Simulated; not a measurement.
# Cu3Ge (P-6m2): reference runs, part 2 of 2

The steps go on from the part before.

## Step 3: Single point, PBEsol (atoms moved at random, drawn with an rms of 0.05 Å)

input.yaml reads:

```yaml
crystal:
  lattice:
    - [2.7283738311, 0.0, 0.0]
    - [-1.3641869156, 2.3628410488, 0.0]
    - [0.0, 0.0, 8.269485]
  atoms:
    - { symbol: Ge, position: [-0.000268, -0.000662, 0.00477] }
    - { symbol: Cu, position: [0.672921, 0.333166, 0.259225] }
    - { symbol: Cu, position: [0.651429, 0.311946, 0.73622] }
    - { symbol: Cu, position: [-0.00773, 0.004992, 0.504419] }
kpoints:
  mp_grid: { grid: [11, 11, 4] }
scf:
  occupations: { method: fermi_dirac, width: 0.05 }
hamiltonian:
  xc: pbesol
  pseudopotentials: { kind: all_electron, lapw: { basis_error: 0.001 } }
output:
  forces: true
  stress: true
  eigenvalues: true
  populations: true
```

Potentials or basis: all-electron LAPW, scalar-relativistic.

Launch:

```bash
$ dft run input.yaml --threads 2 --pin off --max-ram 8192MiB --backend cpu --events-out ev --progress --plain --runs-dir out
```

The log of the run:

```text
Warning: RAYON_NUM_THREADS=2 ignored (pool sized by the plan → 2); use --threads N
Ge: projections on atomic orbitals take those of the free atom 1s2 2s2 2p6 3s2 3p6 3d10 4s2 4p2, of charge +0.00 (hamiltonian.pseudopotentials.projection_atoms)
Cu: projections on atomic orbitals take those of the free atom 1s2 2s2 2p6 3s2 3p6 3d10 4s1, of charge +0.00 (hamiltonian.pseudopotentials.projection_atoms)
LAPW: plane waves up to 9.226 Å⁻¹, error target 1.0e-3 eV per atom; small_component_spin mean_spin; Cu in spheres of 1.227 Å, 19 of its electrons in bands, Dirac shells []; Ge in spheres of 1.227 Å, 22 of its electrons in bands, Dirac shells [] (how accurate: hamiltonian.pseudopotentials.lapw.basis_error, Limitations)
Engine: dft, aarch64-unknown-linux-gnu
Pseudopotentials: kind: all_electron
Pseudopotential: Ge, LAPW, valence charge 22, lapw/all_electron/scalar/gaussian/Ge, Koelling and Harmon's equation, gaussian nucleus
Pseudopotential: Cu, LAPW, valence charge 19, lapw/all_electron/scalar/gaussian/Cu, Koelling and Harmon's equation, gaussian nucleus
Functional definition: PBEsol
  exchange = pbesol_x
  correlation = pbesol_c
Crystal: 4 atoms, lattice volume = 53.311 Å³
Basis set: ecut = 324.3233307444203 eV, 667 PW (Γ), exchange–correlation at level 2
Bands: 48, of which v1, the nominal top of the filled ones, is band 40 counted from 1 (39 counted from 0)
Symmetry: 1 space group operations
Space group: P1 (ITA 1), of the structure as read, at distance tolerance 3.8e-5 Å
k-points: 243 of 484 (time reversal used)
Non-local potential: Ge, projectors of the file, none
Non-local potential: Cu, projectors of the file, none
Initial density: superposition of atomic densities (chi_scale 0.1, normalization cell, long waves kept (reshape's long-wave potential 0.47 eV rms))
Initial wavefunctions: plane waves of lowest kinetic energy (no species holds an atomic orbital)
Functional: x = pbesol(κ = 0.804, μ = 0.12345679012345678), c = pbesol(β = 0.046)
iter 1 solved again at ethr=5.04e-3 eV; its pass at ethr=1.00e-1 eV (dr2=3.98e0 eV) is discarded
SCF iter   1: F=—  HF=-192071.205711 eV  |F-HF|=—  |Δ(HF+E_count)|=         —  Δρ=6.26e-2  dr2=3.99e0  ethr=5.04e-3  ⟨swp⟩=2.0  Hψ=75885  notcnv=0
preconditioner: auto → Kerker (q_TF=auto, 2.913 Å⁻¹)  [metal: Δε(μ)=0.005 eV  Ē_g=13.785 eV  σ=0.050 eV  W_gap=0.02  n_scr=24 (ndim 8)  ℏωp=34.9 eV  f_vac=0.000  D(μ)=2.00/eV (n_scr^D=6)]
SCF iter   2: F=—  HF=-192076.217322 eV  |F-HF|=—  |Δ(HF+E_count)|=    5.01e0  Δρ=4.01e-2  dr2=3.66e0  ethr=5.04e-3  ⟨swp⟩=3.0  Hψ=37677  notcnv=0
SCF iter   3: F=—  HF=-192068.822560 eV  |F-HF|=—  |Δ(HF+E_count)|=    7.39e0  Δρ=1.15e-2  dr2=4.01e-1  ethr=4.64e-3  ⟨swp⟩=2.0  Hψ=33777  notcnv=0
SCF iter   4: F=—  HF=-192068.076693 eV  |F-HF|=—  |Δ(HF+E_count)|=   7.46e-1  Δρ=1.41e-2  dr2=1.49e-1  ethr=5.08e-4  ⟨swp⟩=2.4  Hψ=35151  notcnv=0
SCF iter   5: F=—  HF=-192068.015477 eV  |F-HF|=—  |Δ(HF+E_count)|=         —  Δρ=1.01e-2  dr2=4.90e-2  ethr=1.88e-4  ⟨swp⟩=2.0  Hψ=33002  notcnv=0
the basis was enlarged: its passes take 205.4 KiB over the memory plan, 2 of 2 planned eigensolver slots
SCF iter   6: F=—  HF=-192067.971383 eV  |F-HF|=—  |Δ(HF+E_count)|=   4.41e-2  Δρ=2.48e-3  dr2=1.85e-2  ethr=6.20e-5  ⟨swp⟩=2.0  Hψ=33778  notcnv=0
SCF iter   7: F=—  HF=-192067.967209 eV  |F-HF|=—  |Δ(HF+E_count)|=   4.17e-3  Δρ=1.80e-3  dr2=6.44e-3  ethr=2.35e-5  ⟨swp⟩=2.0  Hψ=32724  notcnv=0
SCF iter   8: F=—  HF=-192067.968230 eV  |F-HF|=—  |Δ(HF+E_count)|=   1.02e-3  Δρ=1.21e-3  dr2=2.86e-3  ethr=8.16e-6  ⟨swp⟩=2.0  Hψ=32732  notcnv=0
SCF iter   9: F=—  HF=-192067.966737 eV  |F-HF|=—  |Δ(HF+E_count)|=   1.49e-3  Δρ=3.85e-4  dr2=3.34e-4  ethr=3.62e-6  ⟨swp⟩=2.0  Hψ=32742  notcnv=0
SCF iter  10: F=—  HF=-192067.966685 eV  |F-HF|=—  |Δ(HF+E_count)|=   5.20e-5  Δρ=1.63e-4  dr2=7.99e-5  ethr=4.23e-7  ⟨swp⟩=2.0  Hψ=32742  notcnv=0
SCF iter  11: F=—  HF=-192067.966666 eV  |F-HF|=—  |Δ(HF+E_count)|=   1.85e-5  Δρ=9.93e-5  dr2=2.12e-5  ethr=1.01e-7  ⟨swp⟩=2.0  Hψ=32742  notcnv=0
SCF iter  12: F=—  HF=-192067.966663 eV  |F-HF|=—  |Δ(HF+E_count)|=   2.97e-6  Δρ=4.93e-5  dr2=4.23e-6  ethr=2.69e-8  ⟨swp⟩=2.0  Hψ=32742  notcnv=0
iter 13 solved again at ethr=3.29e-10 eV; its pass at ethr=5.36e-9 eV (dr2=2.60e-7 eV) is discarded
SCF iter  13: F=—  HF=-192067.966662 eV  |F-HF|=—  |Δ(HF+E_count)|=   1.37e-6  Δρ=1.60e-5  dr2=2.59e-7  ethr=3.29e-10  ⟨swp⟩=2.0  Hψ=56493  notcnv=0
SCF iter  14: F=—  HF=-192067.966662 eV  |F-HF|=—  |Δ(HF+E_count)|=   2.07e-8  Δρ=9.05e-6  dr2=1.58e-7  ethr=3.28e-10  ⟨swp⟩=2.0  Hψ=32742  notcnv=0
SCF iter  15: F=—  HF=-192067.966662 eV  |F-HF|=—  |Δ(HF+E_count)|=   3.55e-9  Δρ=5.96e-6  dr2=4.38e-8  ethr=2.00e-10  ⟨swp⟩=2.0  Hψ=32742  notcnv=0
SCF iter  16: F=-192067.966662 eV  HF=-192067.966662 eV  |F-HF|=4.94e-8  |Δ(HF+E_count)|=   3.25e-8  Δρ=2.67e-6  dr2=6.23e-9  ethr=5.54e-11  ⟨swp⟩=2.0  Hψ=32742  notcnv=0
SCF 1 converged in 16 iterations: F = -192067.966662 eV  dr2 = 6.23e-9
SCF converged after 16 iterations
Free energy (F): -192067.966662 eV
Harris-Foulkes:  -192067.966662 eV  (|F-HF|=4.94e-8)
Internal energy: -192067.958134 eV  (E = F + TS)
E sigma→0 (E₀):  -192067.962398 eV
Entropy (-TS):   -0.008527 eV (-2.132 meV/atom)
Fermi energy:    15.460271 eV
--- Per-component energies (eV) ---
  E_band       = -2064.568522
  E_kinetic    = 195559.039697
  E_xc         = -7538.350685
  E_electrostatic = -380088.647146  (all electrons and nuclei)
  E_smearing   = -0.008527  (= −TS)
  E_closure    = 0.000000  (closes the sum)
  E_atoms      = -192050.598572  (free atoms, spherical and without spin; not in F)
  Σ components = -192067.966662   (vs F -192067.966662, Δ=0.00e0)
  Basis errors (estimates in eV, not in F): energy 2.8e-4 per atom: plane waves 2.6e-4 (1.4e-4 summed), levels above the bands 1.3e-81, relativity 1.1e-8, radial functions 2.3e-5, core shells 1.2e-10; eigenvalues (radial functions only) 1.1e-5; not estimated: angular momenta, meshes, grids; target (lapw.basis_error) 1.0e-3; muffin-tin radii Cu 1.227 Å, Ge 1.227 Å
--- Forces (eV/Å), atoms counted from 1 ---
  atom   1  Ge     0.00334299    -0.01163821    -0.23225040
  atom   2  Cu    -0.04031217     0.01784120     0.16685033
  atom   3  Cu    -0.02184693     0.07447561     0.45390314
  atom   4  Cu     0.05881648    -0.08067874    -0.38850890
  max |Σ_I F_I| component: 5.83e-6 eV/Å
--- Stress (GPa, compression-positive) ---
       -4.639333      -0.211759       0.085351
       -0.211759      -5.236215       0.355220
        0.085351       0.355220      -5.174841
  P = ⅓ Tr σ = -5.0168 GPa (-50.168 kbar)
--- Band table (eV; the first three rows and the last of 243) ---
  k-point 0: bands = ["-147.9796", "-96.8344", "-96.7382", "-96.5052", "-95.3072", "-95.3065", "-95.2535", "-54.4233", "-54.3260", "-54.3193", "-54.3160", "-54.2285", "-54.2216", "-54.0510", "-54.0062", "-54.0012", "-9.3524", "-9.3524", "-9.3268", "-9.1906", "-9.1904", "2.1896", "7.6168", "7.7617", "10.9004", "11.8490", "12.4933", "12.4978", "12.5814", "12.5877", "12.7080", "12.7275", "12.8997", "12.9816", "13.0369", "13.4133", "13.4476", "13.7645", "13.7828", "13.8248", "16.8706", "25.8709", "26.3356", "26.3500", "26.8416", "31.0639", "31.0821", "32.1663"]
  k-point 1: bands = ["-147.9796", "-96.8344", "-96.7382", "-96.5052", "-95.3072", "-95.3065", "-95.2535", "-54.4233", "-54.3260", "-54.3193", "-54.3160", "-54.2285", "-54.2216", "-54.0510", "-54.0062", "-54.0012", "-9.3524", "-9.3524", "-9.3268", "-9.1906", "-9.1904", "2.1958", "7.0196", "8.6899", "10.6817", "11.7595", "12.4918", "12.4957", "12.5853", "12.5914", "12.7091", "12.7277", "12.8812", "12.9752", "13.0302", "13.2599", "13.4183", "13.4518", "13.7708", "13.8214", "17.9717", "23.4138", "26.3366", "26.3504", "29.5043", "31.0800", "31.1016", "32.1603"]
  k-point 2: bands = ["-147.9796", "-96.8344", "-96.7382", "-96.5052", "-95.3072", "-95.3065", "-95.2535", "-54.4233", "-54.3260", "-54.3193", "-54.3160", "-54.2285", "-54.2216", "-54.0510", "-54.0062", "-54.0012", "-9.3524", "-9.3524", "-9.3268", "-9.1906", "-9.1904", "2.2021", "6.7859", "9.7334", "9.9422", "11.6604", "12.4903", "12.4935", "12.5893", "12.5946", "12.7106", "12.7264", "12.8010", "12.9692", "13.0019", "13.0302", "13.4224", "13.4555", "13.7701", "13.8203", "19.4508", "21.5269", "26.3376", "26.3509", "31.0963", "31.1225", "31.9407", "32.1751"]
  k-point 242: bands = ["-147.9793", "-96.8310", "-96.7347", "-96.5019", "-95.3110", "-95.3083", "-95.2531", "-54.4184", "-54.3510", "-54.3296", "-54.3199", "-54.2635", "-54.2336", "-54.0493", "-54.0362", "-54.0135", "-9.4090", "-9.2934", "-9.2191", "-9.2020", "-9.1696", "6.7368", "10.5710", "10.9680", "11.2668", "11.5862", "11.8418", "11.9153", "12.2932", "12.4864", "12.7421", "12.8829", "13.0966", "13.4737", "13.6121", "13.6321", "13.7846", "14.0286", "14.2818", "15.1920", "17.6227", "18.7956", "19.6127", "20.4555", "21.9643", "23.8385", "25.3365", "26.4100"]
--- Löwdin populations: 4 sites ---
  site symbol       q [e]
     0     Ge     32.4309
     1     Cu     28.6490
     2     Cu     28.6727
     3     Cu     28.8138
  spilling = 0.003643 (of n_electrons = 119.000000)
```

It took 4.4 min on 2 threads of Arm Neoverse V2, shared host; peak memory 1.5 GiB.

What came out:

| Property | Result |
| --- | --- |
| Free energy | -192067.9667 eV |
| Pressure | -5.0 GPa |
| Largest force | 0.460 eV/Å |
| Band gap on the k mesh | none (metal or under the smearing width) |

Forces on the atoms (eV/Å):
```
Ge   0.003 -0.012 -0.232
Cu  -0.040  0.018  0.167
Cu  -0.022  0.074  0.454
Cu   0.059 -0.081 -0.389
```

Levels at points of the mesh, in eV from the Fermi level:
| k point | band 37 | band 38 | band 39 | band 40 | band 41 | band 42 | band 43 | band 44 |
| --- | --- | --- | --- | --- | --- | --- | --- | --- |
| (0.00, 0.00, 0.00) | -2.01 | -1.70 | -1.68 | -1.64 | 1.41 | 10.41 | 10.88 | 10.89 |
| (0.00, 0.00, -0.50) | -2.04 | -2.00 | -1.69 | -1.64 | 3.99 | 6.07 | 10.88 | 10.89 |
